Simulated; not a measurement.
# MnV: strain energy, fitted

MnV, Pm-3m, a = 2.871 Å. The structure is a COD entry; whether it is the stable form wasn't checked. The program: PBE, PAW, 420 eV, Γ-centred 14×14×14 mesh on 2 atoms, Gaussian smearing 0.10 eV; no spin polarisation. Series: strain along c alone, the other axes held, atoms fixed by symmetry; x is the strain in per cent. y is the free energy over the unstrained cell, V0 = 11.838 Å³/atom.

```tsv
x (%)	y (meV/atom)
-3.0	?
-2.0	7.71
-1.0	1.89
0.0	0.00
1.0	1.76
2.0	6.94
3.0	15.27
```

Task: Fit y = c2 x² + c3 x³ to the other rows, turn c2 into a modulus, and predict the missing energy.

Result: Least squares on the rows shown. y = 1.8338 x² − 0.046110 x³. In eV per unit strain² c2 is 18.34; this is C33 with relaxed ions (E = ½ C33 V0 ε²): 2 × 18.34 × 160.2 / (11.838) = 496 GPa. At x = -3.0 the fit asked for gives 17.75 meV/atom. The run gave 17.69 meV/atom, so the fit is 0.06 meV/atom too high, a small miss on the scale of the series.

Timing: 7 of the runs behind this (PBE single point; inputs of 2 atoms) took 3 to 5.6 s of wall time each (median 5.4 s), on one thread (processor not recorded). The program was a development build.
